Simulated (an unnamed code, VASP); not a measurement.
## HfS in VASP and in the unnamed code

Contents of POSCAR:

```
HfS
1.0
    3.3851959966      0.0000000000      0.0000000000
   -1.6925979983      2.9316657298      0.0000000000
    0.0000000000      0.0000000000      3.4292359600
Hf S
1 1
Direct
    0.0000000000      0.0000000000      0.0000000000
    0.6666666700      0.3333333300      0.5000000000
```

File INCAR.step1:

```
SYSTEM = HfS
PREC = Accurate ; ENCUT = 520
ISMEAR = 0 ; SIGMA = 0.1
LREAL = .False. ; LASPH = .True.
NELM = 80 ; NBANDS = 15
GGA = PE ; ALGO = Normal
EDIFF = 1E-4 ; LWAVE = .True.
LCHARG = .False.
```

INCAR.step2

```
SYSTEM = HfS
PREC = Accurate ; ENCUT = 520
EDIFF = 1E-7 ; ISMEAR = 0
SIGMA = 0.1 ; LREAL = .False.
LASPH = .True. ; NELM = 80
ALGO = Normal ; ISIF = 2
LWAVE = .False. ; LCHARG = .True.
METAGGA = R2SCAN ; LMIXTAU = .True.
LELF = .True. ; LVHAR = .True.
NBANDS = 15 ; ISTART = 1
```

File KPOINTS:

```
regular mesh
0
Gamma
  6 6 6
  0 0 0
```

Input for the unnamed code:

```yaml
crystal:
  lattice:
    - [3.3851959966, 0.0, 0.0]
    - [-1.6925979983, 2.9316657298, 0.0]
    - [0.0, 0.0, 3.42923596]
  atoms:
    - { symbol: Hf, position: [0.0, 0.0, 0.0] }
    - { symbol: S, position: [0.66666667, 0.33333333, 0.5] }
basis:
  ecutwfc: 500
kpoints:
  mp_grid: { grid: [6, 6, 6] }
hamiltonian:
  xc: r2scan
scf:
  occupations: { method: gaussian, width: 0.1 }
output:
  forces: true
  stress: true
  eigenvalues: true
```

The cell comes from a database or a generator and needn't be the stable form of this composition.

Alike in both runs: task single point; functional r2SCAN; k mesh 6 × 6 × 6; occupations gaussian, width 0.1 eV; no spin polarisation.

|  | VASP | unnamed code |
| --- | --- | --- |
| version | VASP 6.6.1 | unnamed code |
| potentials or method | VASP PAW PBE potentials, release 64 (Hf_pv, S) | scalar-relativistic, plane waves, PAW |
| plane-wave cutoff (eV) | 520 | 500 |
| valence electrons in the cell | 16 | 32 |

|  | VASP | unnamed code | unnamed code less VASP |
| --- | --- | --- | --- |
| gap on the k mesh at the Fermi level (eV) | none | none | - |
| pressure (GPa) | -0.1 | 0.9 | +0.97 |
| largest component of the traceless stress (GPa) | 0.07 | 0.03 | -0.045 |

A gap of «none» marks a metal or a gap that the smearing closes. The two sets of potentials don't hold the same shells in valence.

Caveats: the PAW data sets were made with another functional, which shifts forces and pressure a little (VASP). The runs have no spin-orbit coupling, so splittings on Hf are missing.
